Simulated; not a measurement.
Relaxation of BaAu₂

These are results of an electronic-structure code, DFT PBEsol, scalar-relativistic, plane waves, PAW, not measurements. Run with 420 eV cutoff, 12×12×10 k-mesh, Gaussian smearing of 0.10 eV, no spin polarisation.

What was changed: relaxed at 3 GPa.

Spin–orbit coupling is left out, which can shift energies with elements as heavy as these.

Command:

```bash
dft run input.yaml --threads 1 --pin off --max-ram 2560MiB --backend cpu --events-out ev --progress --plain --runs-dir out
```

Input:

```yaml
crystal:
  lattice:
    - [4.7387386778, 0.0, 0.0]
    - [-2.3693693389, 4.1038680769, 0.0]
    - [0.0, 0.0, 4.0702077252]
  atoms:
    - { symbol: Ba, position: [0.0, 0.0, 0.0] }
    - { symbol: Au, position: [0.3333333333, 0.6666666667, 0.5] }
    - { symbol: Au, position: [0.6666666667, 0.3333333333, 0.5] }
basis:
  ecutwfc: 420
kpoints:
  mp_grid: { grid: [12, 12, 10] }
hamiltonian:
  xc: pbesol
scf:
  occupations: { method: gaussian, width: 0.1 }
output:
  forces: true
  stress: true
  eigenvalues: true
relax:
  adjacent_minimum: "off"
  f_tol: 0.008
  max_steps: 50
  cell: { stress_tol: 0.08, p_target: 3.0 }
```

F is the free energy. Steps run on the plane waves of an earlier cell, but the last one, and at times one on the way, on a freshly chosen basis, so a repeated geometry can differ a little in energy. The relaxation lowers the enthalpy F + PV at the target pressure, so F itself can rise.

Steps:

| step | F − F(1) (eV) | largest force component (eV/Å) | V (Å³/atom) | P (GPa) |
| --- | --- | --- | --- | --- |
| 1 | 0.0000 | 0.000 | 26.385 | 1.83 |
| 2 | 0.0333 | 0.000 | 25.559 | 3.61 |
| 3 | 0.0323 | 0.000 | 25.483 | 3.28 |
| 4 | 0.0305 | 0.000 | 25.504 | 3.00 |
| 5 | 0.0309 | 0.000 | 25.504 | 3.00 |

Relaxed structure:

```cif
data_structure
_symmetry_space_group_name_H-M 'P 1'
_symmetry_Int_Tables_number 1
_cell_length_a 4.7647
_cell_length_b 4.7647
_cell_length_c 3.8916
_cell_angle_alpha 90.000
_cell_angle_beta 90.000
_cell_angle_gamma 120.000
_cell_volume 76.51
loop_
_atom_site_label
_atom_site_type_symbol
_atom_site_fract_x
_atom_site_fract_y
_atom_site_fract_z
_atom_site_occupancy
Ba1 Ba 0.00000 0.00000 0.00000 1
Au1 Au 0.33333 0.66667 0.50000 1
Au2 Au 0.66667 0.33333 0.50000 1
```

It takes space group P6/mmm (No. 191, hexagonal). Conventional cell: a = 4.765 Å, b = 4.765 Å, c = 3.892 Å, α = 90.00°, β = 90.00°, γ = 120.00°. Ba (site symmetry 6/mmm) has 12 Au at 3.37 Å as nearest neighbours. Au (site symmetry -6m2) has 3 Au at 2.75 Å as nearest neighbours.

The run converged. It took 68 s on 1 thread of Arm Neoverse V2, with other jobs on the host, peak memory 0.49 GiB.